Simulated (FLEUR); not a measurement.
SnPt: equation of state with r2SCAN

The system is SnPt.

```xyz
4
Lattice="4.1014 0.0000 0.0000 -2.0507 3.5519 0.0000 0.0000 0.0000 5.4405" Properties=species:S:1:pos:R:3 pbc="T T T"
Pt    0.0000    0.0000    2.7203
Pt    0.0000    0.0000    0.0000
Sn    2.0507    1.1840    4.0804
Sn    0.0000    2.3679    1.3601
```

```yaml
Program: FLEUR MaX-R8.1 (later development tree)
Task: equation of state
Functional: r2SCAN
Potentials_or_basis: all-electron
Basis: FLAPW
Kmax: 4.24 1/bohr
k_mesh: 8 × 8 × 5
Occupations: fermi-dirac, width 0.05 eV
Spin: no spin polarisation
```

```json
{
 "Equilibrium volume": "20.29 Å³/atom",
 "Bulk modulus at fixed shape and positions": "146 GPa"
}
```

Energy against volume, from the lowest point:
```csv
volume (Å³/atom),energy (meV/atom)
18.625,72.75
19.022,39.46
19.814,3.24
20.607,0.00
21.003,8.37
```

Caveat: the meta-GGA is that of a development version, with a GGA for the radial functions and cores and without core tails; the cell was scaled at fixed shape and fractional positions, which overstates the stiffness of a crystal with free parameters, most of all of layers and chains. Spin-orbit coupling is left out, which matters for the levels of Pt.
